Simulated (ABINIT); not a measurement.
Crystal: WC.

```
CELL_PARAMETERS angstrom
0.00000 2.19268 2.19268
2.19268 0.00000 2.19268
2.19268 2.19268 0.00000
ATOMIC_POSITIONS crystal
W 0.00000 0.00000 0.00000
C 0.50000 0.50000 0.50000
```

Measurements of this composition are mostly on another form, of space group No. 187.

Base run:

| Quantity | Value |
| --- | --- |
| Program | ABINIT 10.8.3 (patched build) |
| Functional | revPBE |
| Potentials or basis | JTH PAW PBE v2.0 |
| Cutoff | 626 eV |
| k mesh | 10 × 10 × 10 |
| Occupations | fermi-dirac, width 0.05 eV |
| Spin | no spin polarisation |

Its results: band gap on the k mesh none (metal or under the smearing width); pressure 1.9 GPa.

**Question.** After a change of settings the same cell gave: band gap on the k mesh none (metal or under the smearing width); pressure -11.8 GPa. Which change was it?
A. functional from revPBE to LDA
B. functional from revPBE to SCAN
C. functional from revPBE to AM05
D. functional from revPBE to PBEsol

**Answer.** C.

AM05 binds more tightly than revPBE, so the same cell stands under less pressure.

Caveats: the PAW data sets were made with another functional, which shifts forces and pressure a little.

Timing: 11 timed runs behind this (inputs of 2 atoms) took 24 to 90 s of wall time each (median 30 s), on one thread of Arm Neoverse V1. For example: LDA single point, 24 s; PBE single point, 28 s; AM05 single point, 34 s; SCAN single point, 77 s. This isn't a like-for-like benchmark. The hosts were shared with other jobs, which can slow a run.
